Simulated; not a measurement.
Theory: DFT PBE, scalar-relativistic, plane waves, PAW. Settings: cutoff 420 eV, Γ-centred meshes spaced at most about 0.3 Å⁻¹, and about 0.25 Å⁻¹ or finer for metals (2π included), Gaussian smearing. No spin polarisation.

These are static total energies at zero pressure.

Two relaxed structures of Cd3P2:

A.

Space group Aea2 (No. 41). a = 12.277 Å, b = 6.326 Å, c = 6.308 Å, α = 90.00°, β = 90.00°, γ = 90.00°
| atom | site | symmetry | x | y | z |
| --- | --- | --- | --- | --- | --- |
| Cd | 4a | ..2 | 0.5000 | 0.0000 | 0.9666 |
| Cd | 8b | 1 | 0.2020 | 0.0807 | 0.9062 |
| P | 8b | 1 | 0.3808 | 0.2530 | 0.7346 |

B.

Space group P4_2/nmc:1 (No. 137). a = 8.862 Å, b = 8.862 Å, c = 12.457 Å, α = 90.00°, β = 90.00°, γ = 90.00°
```json
{"atom": "Cd", "site": "8g", "symmetry": ".m.", "x": "0.7101", "y": "0.0000", "z": "0.8836"}
{"atom": "Cd", "site": "8g", "symmetry": ".m.", "x": "0.7565", "y": "0.0000", "z": "0.1508"}
{"atom": "Cd", "site": "8g", "symmetry": ".m.", "x": "0.5000", "y": "0.2859", "z": "0.1014"}
{"atom": "P", "site": "4d", "symmetry": "2mm.", "x": "0.0000", "y": "0.5000", "z": "0.2583"}
{"atom": "P", "site": "4c", "symmetry": "2mm.", "x": "0.0000", "y": "0.0000", "z": "0.2574"}
{"atom": "P", "site": "8f", "symmetry": "..2", "x": "0.2574", "y": "0.7426", "z": "0.5000"}
```

Question: Which would you expect to be lower, and how large is the difference?

Answer: B is lower, by 12 meV/atom. A has space group Aea2 (No. 41), 24.5 Å³/atom and no gap on its mesh; B has space group P4_2/nmc (No. 137), 24.5 Å³/atom and no gap. Counting P atoms around Cd (those within 1.25 times the shortest such distance or 1.15 times the sum of covalent radii; a plus sign parts nearer from farther groups; a slash parts the counts of unlike sites), A has Cd 3/4 and B has Cd 2+2/3+1. Origin: A, invented, then shaken at random and relaxed again; B, reached from a Materials Project cell.

The k mesh leaves some 4 meV/atom of noise in the energy of each metallic cell. The zero gap of P4_2/nmc may come from the functional, which often closes small gaps. Cells relaxed within their symmetry can be saddle points.
